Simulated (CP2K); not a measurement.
# ScF3 (Pm-3m) in CP2K: a series of runs, part 2 of 3

CP2K 2026.2. The steps go on from the part before.

## Step 3: Band structure, LDA

scf3_bands.inp

```
&GLOBAL
  PROJECT scf3_bands
  RUN_TYPE ENERGY_FORCE
  PRINT_LEVEL LOW
&END GLOBAL
&FORCE_EVAL
  METHOD QS
  STRESS_TENSOR ANALYTICAL
  &DFT
    BASIS_SET_FILE_NAME BASIS_MOLOPT_UZH
    POTENTIAL_FILE_NAME GTH_POTENTIALS
    &MGRID
      CUTOFF 750
      REL_CUTOFF 60
      NGRIDS 5
    &END MGRID
    &QS
      METHOD GPW
      EPS_DEFAULT 1.0E-10
    &END QS
    &KPOINTS
      SCHEME MONKHORST-PACK 7 7 7
      GAMMA_CENTERED T
      SYMMETRY T
      SYMMETRY_BACKEND SPGLIB
    &END KPOINTS
    &SCF
      SCF_GUESS ATOMIC
      EPS_SCF 1.0E-6
      MAX_SCF 100
      ADDED_MOS 17
      CHOLESKY OFF
      EPS_EIGVAL 1.0E-7
      &DIAGONALIZATION ON
        ALGORITHM STANDARD
      &END DIAGONALIZATION
      &MIXING ON
        METHOD BROYDEN_MIXING
        ALPHA 0.4
        BETA 1.5
        NBUFFER 8
      &END MIXING
      &SMEAR ON
        METHOD FERMI_DIRAC
        ELECTRONIC_TEMPERATURE [K] 580.226
      &END SMEAR
    &END SCF
    &XC
      &XC_FUNCTIONAL
        &LDA_X
        &END LDA_X
        &LDA_C_PW
        &END LDA_C_PW
      &END XC_FUNCTIONAL
    &END XC
    &PRINT
      &KPOINTS ON
      &END KPOINTS
      &MULLIKEN ON
      &END MULLIKEN
      &MO ON
        ENERGIES T
        OCCUPATION_NUMBERS T
        &EACH
          QS_SCF 0
        &END EACH
        ADD_LAST NUMERIC
      &END MO
      &BAND_STRUCTURE
        FILE_NAME bands.bs
        ADDED_MOS 6
        &KPOINT_SET
          UNITS B_VECTOR
          NPOINTS 10
          SPECIAL_POINT GAMMA 0.00000000 0.00000000 0.00000000
          SPECIAL_POINT X 0.00000000 0.50000000 0.00000000
          SPECIAL_POINT M 0.50000000 0.50000000 0.00000000
          SPECIAL_POINT GAMMA 0.00000000 0.00000000 0.00000000
          SPECIAL_POINT R 0.50000000 0.50000000 0.50000000
          SPECIAL_POINT X 0.00000000 0.50000000 0.00000000
        &END KPOINT_SET
        &KPOINT_SET
          UNITS B_VECTOR
          NPOINTS 10
          SPECIAL_POINT M 0.50000000 0.50000000 0.00000000
          SPECIAL_POINT R 0.50000000 0.50000000 0.50000000
        &END KPOINT_SET
      &END BAND_STRUCTURE
    &END PRINT
  &END DFT
  &SUBSYS
    &CELL
      A 4.0124500000 0.0000000000 0.0000000000
      B 0.0000000000 4.0124500000 0.0000000000
      C 0.0000000000 0.0000000000 4.0124500000
      PERIODIC XYZ
    &END CELL
    &COORD
      SCALED
      Sc  0.0000000000 0.0000000000 0.0000000000
      F   0.0000000000 0.0000000000 0.5000000000
      F   0.0000000000 0.5000000000 0.0000000000
      F   0.5000000000 0.0000000000 0.0000000000
    &END COORD
    &KIND Sc
      BASIS_SET TZVP-MOLOPT-PBE-GTH-q11
      POTENTIAL GTH-PADE-q11
    &END KIND
    &KIND F
      BASIS_SET TZVP-MOLOPT-PBE-GTH-q7
      POTENTIAL GTH-PADE-q7
    &END KIND
    &PRINT
      &ATOMIC_COORDINATES ON
      &END ATOMIC_COORDINATES
      &CELL ON
      &END CELL
    &END PRINT
  &END SUBSYS
  &PRINT
    &FORCES ON
    &END FORCES
    &STRESS_TENSOR ON
    &END STRESS_TENSOR
  &END PRINT
&END FORCE_EVAL
```

Potentials or basis: GTH_POTENTIALS Sc GTH-PADE-q11, F GTH-PADE-q7; TZVP-MOLOPT-PBE-GTH basis.

The run is started by

```bash
$ OMP_NUM_THREADS=2 cp2k.psmp -i scf3_bands.inp -o scf3_bands.out
```

scf3_bands.out:

```text

 CP2K| version string:                                       CP2K version 2026.2
 CP2K| Input file name                                            scf3_bands.inp

 GLOBAL| Force Environment number                                              1
 GLOBAL| Basis set file name                                    BASIS_MOLOPT_UZH
 GLOBAL| Potential file name                                      GTH_POTENTIALS
 GLOBAL| MM Potential file name                                     MM_POTENTIAL
 GLOBAL| Coordinate file name                                      __STD_INPUT__
 GLOBAL| Method name                                                        CP2K
 GLOBAL| Project name                                                 scf3_bands
 GLOBAL| Run type                                                   ENERGY_FORCE
 GLOBAL| FFT library                                                       FFTW3
[... 5 lines left out ...]
 GLOBAL| Global print level                                                  LOW
 GLOBAL| Total number of message passing processes                             1
 GLOBAL| Number of threads for this process                                    2
 GLOBAL| CPU model name                                                  UNKNOWN

 CELL| Volume [angstrom^3]:                                            64.599462
 CELL| Vector a [angstrom]:       4.012     0.000     0.000   |a| =     4.012450
 CELL| Vector b [angstrom]:       0.000     4.012     0.000   |b| =     4.012450
 CELL| Vector c [angstrom]:       0.000     0.000     4.012   |c| =     4.012450
 CELL| Angle (b,c), alpha [degree]:                                    90.000000
 CELL| Angle (a,c), beta  [degree]:                                    90.000000
[... 724 lines left out ...]

 KPOINTS| Band Structure Calculation
 KPOINTS| Number of k-point sets                                               2
 KPOINTS| Number of added MOs/bands                                            6
 KPOINTS| Number of k-points in set    1                                      51
 KPOINTS| In units of b-vector [2pi/Bohr]
 KPOINTS| Special point     1       GAMMA     0.000000     0.000000     0.000000
 KPOINTS| Special point     2           X     0.000000     0.500000     0.000000
 KPOINTS| Special point     3           M     0.500000     0.500000     0.000000
 KPOINTS| Special point     4       GAMMA     0.000000     0.000000     0.000000
 KPOINTS| Special point     5           R     0.500000     0.500000     0.500000
 KPOINTS| Special point     6           X     0.000000     0.500000     0.000000
 KPOINTS| Number of k-points in set    2                                      11
 KPOINTS| In units of b-vector [2pi/Bohr]
 KPOINTS| Special point     1           M     0.500000     0.500000     0.000000
 KPOINTS| Special point     2           R     0.500000     0.500000     0.500000

 ENERGY| Total FORCE_EVAL ( QS ) energy [hartree]           -119.605414316400385

 FORCES| Atomic forces [hartree/bohr]
 FORCES|   Atom     x               y               z               |f|
 FORCES|      1  1.58106935E-10  1.58640374E-10  1.57169006E-10   2.73617740E-10
 FORCES|      2  2.20034482E-09  2.20011978E-09  2.47773197E-09   3.97758722E-09
 FORCES|      3  2.20013520E-09  2.47710610E-09  2.20067606E-09   3.97738918E-09
 FORCES|      4  2.47731714E-09  2.20002719E-09  2.20037730E-09   3.97729558E-09
 FORCES| Sum     7.03590410E-09  7.03589345E-09  7.03595433E-09
 FORCES| Total atomic force                                       1.21865662E-08

 STRESS| Analytical stress tensor [bar]
 STRESS|                        x                   y                   z
 STRESS|      x       -2.94429147925E+04   1.25963794966E-03   1.25966723554E-03
 STRESS|      y        1.25963794966E-03  -2.94429147925E+04   1.25968052890E-03
 STRESS|      z        1.25966723554E-03   1.25968052890E-03  -2.94429147925E+04
 STRESS| 1/3 Trace                                            -2.94429147925E+04
 STRESS| Determinant                                          -2.55236280053E+13

 STRESS| Eigenvectors and eigenvalues of the analytical stress tensor [bar]
 STRESS|                        1                   2                   3
 STRESS| Eigenvalues  -2.94429160522E+04  -2.94429160521E+04  -2.94429122732E+04
 STRESS|      x          -0.093320662405     -0.811144922735      0.577351858306
 STRESS|      y          -0.655820866604      0.486388706963      0.577343066699
 STRESS|      z           0.749126321053      0.324761358630      0.577355882490
```

bands.bs:

```text
# Set 1: 6 special points, 51 k-points, 39 bands
#  Special point 1          0.00000000     0.00000000     0.00000000  GAMMA
#  Special point 2          0.00000000     0.50000000     0.00000000  X
#  Special point 3          0.50000000     0.50000000     0.00000000  M
#  Special point 4          0.00000000     0.00000000     0.00000000  GAMMA
#  Special point 5          0.50000000     0.50000000     0.50000000  R
#  Special point 6          0.00000000     0.50000000     0.00000000  X
#  Point 1      Spin 1:     0.00000000     0.00000000     0.00000000       0.01960784
#   Band    Energy [eV]     Occupation
       1   -48.05492336     2.00000000
       2   -25.98780781     2.00000000
       3   -25.98780781     2.00000000
       4   -25.98780781     2.00000000
       5   -21.34440254     2.00000000
       6   -21.06674271     2.00000000
[... 31 lines left out ...]
      38    31.36388651     0.00000000
      39    38.96225705     0.00000000
#  Point 2      Spin 1:     0.00000000     0.05000000     0.00000000       0.01960784
[... 1432 lines left out ...]
      38    31.63555640     0.00000000
      39    34.09562697     0.00000000
#  Point 37     Spin 1:     0.30000000     0.30000000     0.30000000       0.01960784
#   Band    Energy [eV]     Occupation
       1   -48.04595331     2.00000000
       2   -26.28212469     2.00000000
       3   -26.27848942     2.00000000
       4   -2
```

Hardware: 2 threads of Arm Neoverse V1, shared host.

What came out:

```
Free energy             : -3254.6288 eV
Pressure                : -2.9 GPa
Band gap on the k mesh  : 6.16 eV, indirect (least direct gap 6.70 eV)
Band gap along the path : 6.13 eV, indirect (least direct gap 6.70 eV)
Mulliken charges        : Sc +1.47; F -0.49 e
```

Levels at the corners of the path, in eV from the valence-band top:
| point | band 12 | band 13 | band 14 | band 15 | band 16 | band 17 | band 18 | band 19 | band 20 | band 21 |
| --- | --- | --- | --- | --- | --- | --- | --- | --- | --- | --- |
| Γ | -0.60 | -0.60 | -0.57 | -0.57 | -0.57 | 6.13 | 6.13 | 6.13 | 7.64 | 7.89 |
| X | -1.18 | -1.18 | -0.73 | -0.57 | -0.57 | 6.17 | 7.06 | 7.06 | 7.91 | 9.12 |
| M | -1.16 | -1.16 | -0.98 | -0.98 | 0.00 | 7.09 | 7.09 | 7.76 | 8.57 | 10.71 |
| Γ | -0.60 | -0.60 | -0.57 | -0.57 | -0.57 | 6.13 | 6.13 | 6.13 | 7.64 | 7.89 |
| R | -2.32 | -2.32 | 0.00 | 0.00 | 0.00 | 7.80 | 7.80 | 7.80 | 10.72 | 10.72 |
| X | -1.18 | -1.18 | -0.73 | -0.57 | -0.57 | 6.17 | 7.06 | 7.06 | 7.91 | 9.12 |
| M | -1.16 | -1.16 | -0.98 | -0.98 | 0.00 | 7.09 | 7.09 | 7.76 | 8.57 | 10.71 |
| R | -2.32 | -2.32 | 0.00 | 0.00 | 0.00 | 7.80 | 7.80 | 7.80 | 10.72 | 10.72 |

Caveat: Mulliken charges move with the basis; the basis of atomic orbitals isn't converged, which shifts pressures, moduli and gaps.

## Step 4: Band structure, PBEsol

Edit scf3_bands.inp of step 3 so:

```diff
@@ -10,3 +10,3 @@
     BASIS_SET_FILE_NAME BASIS_MOLOPT_UZH
-    POTENTIAL_FILE_NAME GTH_POTENTIALS
+    POTENTIAL_FILE_NAME POTENTIAL_UZH
     &MGRID
@@ -14,3 +14,3 @@
       REL_CUTOFF 60
-      NGRIDS 5
+      NGRIDS 4
     &END MGRID
@@ -18,3 +18,3 @@
       METHOD GPW
-      EPS_DEFAULT 1.0E-10
+      EPS_DEFAULT 1.0E-9
     &END QS
@@ -49,6 +49,6 @@
       &XC_FUNCTIONAL
-        &LDA_X
-        &END LDA_X
-        &LDA_C_PW
-        &END LDA_C_PW
+        &GGA_X_PBE_SOL
+        &END GGA_X_PBE_SOL
+        &GGA_C_PBE_SOL
+        &END GGA_C_PBE_SOL
       &END XC_FUNCTIONAL
@@ -73,3 +73,3 @@
           UNITS B_VECTOR
-          NPOINTS 10
+          NPOINTS 6
           SPECIAL_POINT GAMMA 0.00000000 0.00000000 0.00000000
@@ -83,3 +83,3 @@
           UNITS B_VECTOR
-          NPOINTS 10
+          NPOINTS 6
           SPECIAL_POINT M 0.50000000 0.50000000 0.00000000
@@ -92,5 +92,4 @@
     &CELL
-      A 4.0124500000 0.0000000000 0.0000000000
-      B 0.0000000000 4.0124500000 0.0000000000
-      C 0.0000000000 0.0000000000 4.0124500000
+      ABC 4.0124500000 4.0124500000 4.0124500000
+      ALPHA_BETA_GAMMA 90.0000000000 90.0000000000 90.0000000000
       PERIODIC XYZ
@@ -98,7 +97,6 @@
     &COORD
-      SCALED
       Sc  0.0000000000 0.0000000000 0.0000000000
-      F   0.0000000000 0.0000000000 0.5000000000
-      F   0.0000000000 0.5000000000 0.0000000000
-      F   0.5000000000 0.0000000000 0.0000000000
+      F   0.0000000000 0.0000000000 2.0062250000
+      F   0.0000000000 2.0062250000 0.0000000000
+      F   2.0062250000 0.0000000000 0.0000000000
     &END COORD
@@ -106,3 +104,3 @@
       BASIS_SET TZVP-MOLOPT-PBE-GTH-q11
-      POTENTIAL GTH-PADE-q11
+      POTENTIAL GTH-PBE-q11
     &END KIND
@@ -110,3 +108,3 @@
       BASIS_SET TZVP-MOLOPT-PBE-GTH-q7
-      POTENTIAL GTH-PADE-q7
+      POTENTIAL GTH-PBE-q7
     &END KIND
@@ -117,2 +115,4 @@
       &END CELL
+      &SYMMETRY ON
+      &END SYMMETRY
     &END PRINT
```

Potentials or basis: POTENTIAL_UZH Sc GTH-PBE-q11, F GTH-PBE-q7; TZVP-MOLOPT-PBE-GTH basis.

The run is started by

```bash
$ OMP_NUM_THREADS=2 cp2k.psmp -i scf3_bands.inp -o scf3_bands.out
```

scf3_bands.out:

```text

 CP2K| version string:                                       CP2K version 2026.2
 CP2K| Input file name                                            scf3_bands.inp

 GLOBAL| Force Environment number                                              1
 GLOBAL| Basis set file name                                    BASIS_MOLOPT_UZH
 GLOBAL| Potential file name                                       POTENTIAL_UZH
 GLOBAL| MM Potential file name                                     MM_POTENTIAL
 GLOBAL| Coordinate file name                                      __STD_INPUT__
 GLOBAL| Method name                                                        CP2K
 GLOBAL| Project name                                                 scf3_bands
 GLOBAL| Run type                                                   ENERGY_FORCE
 GLOBAL| FFT library                                                       FFTW3
[... 5 lines left out ...]
 GLOBAL| Global print level                                                  LOW
 GLOBAL| Total number of message passing processes                             1
 GLOBAL| Number of threads for this process                                    2
 GLOBAL| CPU model name                                                  UNKNOWN

 CELL| Volume [angstrom^3]:                                            64.599462
 CELL| Vector a [angstrom]:       4.012     0.000     0.000   |a| =     4.012450
 CELL| Vector b [angstrom]:       0.000     4.012     0.000   |b| =     4.012450
 CELL| Vector c [angstrom]:       0.000     0.000     4.012   |c| =     4.012450
 CELL| Angle (b,c), alpha [degree]:                                    90.000000
 CELL| Angle (a,c), beta  [degree]:                                    90.000000
 CELL| Angle (a,b), gamma [degree]:                                    90.000000
 CELL| Numerically orthorhombic:                                             YES
 CELL| Periodicity                                                           XYZ

 CELL_REF| Volume [angstrom^3]:                                        64.599462
 CELL_REF| Vector a [angstrom     4.012     0.000     0.000   |a| =     4.012450
 CELL_REF| Vector b [angstrom     0.000     4.012     0.000   |b| =     4.012450
 CELL_REF| Vector c [angstrom     0.000     0.000     4.012   |c| =     4.012450
 CELL_REF| Angle (b,c), alpha [degree]:                                90.000000
 CELL_REF| Angle (a,c), beta  [degree]:                                90.000000
 CELL_REF| Angle (a,b), gamma [degree]:                                90.000000
 CELL_REF| Numerically orthorhombic:                                         YES
 CELL_REF| Periodicity                                                       XYZ

[... 9 lines left out ...]

[... 139 lines left out ...]
 MO|      4              -0.965957             -26.285020               2.000000
 MO|      5              -0.746941             -20.325288               2.000000
 MO|      6              -0.746444             -20.311764               2.000000
[... 545 lines left out ...]
 MO|     32               0.934387              25.425955               0.000000
 MO|     33               0.971104              26.425092               0.000000
 MO| Sum:                                                              32.000000
 MO| E(Fermi):            0.139603 a.u.          3.798788 eV
 MO| Band gap:            0.256062 a.u.          6.967807 eV

 [... the levels of further k-points ...]

 !-----------------------------------------------------------------------------!
                     Mulliken Population Analysis

 #  Atom  Element  Kind  Atomic population                           Net charge
       1     Sc       1          9.436057                              1.563943
       2     F        2          7.521314                             -0.521314
       3     F        2          7.521315                             -0.521315
       4     F        2          7.521315                             -0.521315
 # Total charge                             32.000000                 -0.000000

 !-----------------------------------------------------------------------------!

 KPOINTS| Band Structure Calculation
 KPOINTS| Number of k-point sets                                               2
 KPOINTS| Number of added MOs/bands                                            6
 KPOINTS| Number of k-points in set    1                                      31
 KPOINTS| In units of b-vector [2pi/Bohr]
 KPOINTS| Special point     1       GAMMA     0.000000     0.000000     0.000000
 KPOINTS| Special point     2           X     0.000000     0.500000     0.000000
 KPOINTS| Special point     3           M     0.500000     0.500000     0.000000
 KPOINTS| Special point     4       GAMMA     0.000000     0.000000     0.000000
 KPOINTS| Special point     5           R     0.500000     0.500000     0.500000
 KPOINTS| Special point     6           X     0.000000     0.500000     0.000000
 KPOINTS| Number of k-points in set    2                                       7
 KPOINTS| In units of b-vector [2pi/Bohr]
 KPOINTS| Special point     1           M     0.500000     0.500000     0.000000
 KPOINTS| Special point     2           R     0.500000     0.500000     0.500000

 ENERGY| Total FORCE_EVAL ( QS ) energy [hartree]           -119.387201870731246

 FORCES| Atomic forces [hartree/bohr]
 FORCES|   Atom     x               y               z               |f|
 FORCES|      1  2.67519733E-09  2.67588306E-09  2.82999459E-09   4.72502913E-09
 FORCES|      2  9.53770834E-09  1.29159751E-09  2.56780974E-08   2.74226328E-08
 FORCES|      3 -2.66333981E-10 -1.30678861E-08  8.77714631E-09   1.57441696E-08
 FORCES|      4 -1.12476435E-08  7.38562892E-09  7.75289271E-09   1.55294670E-08
 FORCES| Sum     6.98928175E-10 -1.71477656E-09  4.50381310E-08
 FORCES| Total atomic force                                       4.50761822E-08

 STRESS| Analytical stress tensor [bar]
 STRESS|                        x                   y                   z
 STRESS|      x        8.33382648084E+03   4.36406034811E-03   4.36373589352E-03
 STRESS|      y        4.36406034811E-03   8.33382383458E+03   4.36369361087E-03
 STRESS|      z        4.36373589352E-03   4.36369361087E-03   8.33383131252E+03
 STRESS| 1/3 Trace                                             8.33382720931E+03
 STRESS| Determinant                                           5.78806600630E+11

 STRESS| Eigenvectors and eigenvalues of the analytical stress tensor [bar]
 STRESS|                        1                   2                   3
 STRESS| Eigenvalues   8.33382047707E+03   8.33382445051E+03   8.33383670035E+03
 STRESS|      x          -0.518622331563      0.691406981973      0.502978391666
 STRESS|      y           0.844849655145      0.324015858098      0.425726184187
 STRESS|      z          -0.131377080975     -0.645732226995      0.752176810075
```

Hardware: 2 threads of Arm Neoverse V1, shared host.

What came out:

```yaml
Free_energy: -3248.6910 eV
Pressure: 0.8 GPa
Band_gap_on_the_k_mesh: 6.21 eV, indirect (least direct gap 6.74 eV)
Band_gap_along_the_path: 6.17 eV, indirect (least direct gap 6.74 eV)
Mulliken_charges: Sc +1.56; F -0.52 e
```

Levels at the corners of the path, in eV from the valence-band top:
```
point  band 14  band 15  band 16  band 17  band 18  band 19
    Γ    -0.57    -0.57    -0.57     6.17     6.17     6.17
    X    -0.72    -0.57    -0.57     6.21     7.09     7.09
    M    -0.96    -0.96     0.00     7.12     7.12     7.79
    Γ    -0.57    -0.57    -0.57     6.17     6.17     6.17
    R     0.00     0.00     0.00     7.82     7.82     7.82
    X    -0.72    -0.57    -0.57     6.21     7.09     7.09
    M    -0.96    -0.96     0.00     7.12     7.12     7.79
    R     0.00     0.00     0.00     7.82     7.82     7.82
```

Caveat: Mulliken charges move with the basis; the potentials were made for another functional, which shifts forces and pressure; the basis of atomic orbitals isn't converged, which shifts pressures, moduli and gaps. Expect the measured gap to be larger: semilocal functionals such as PBEsol lack the derivative discontinuity.

(Part 2 of 3 ends here.)
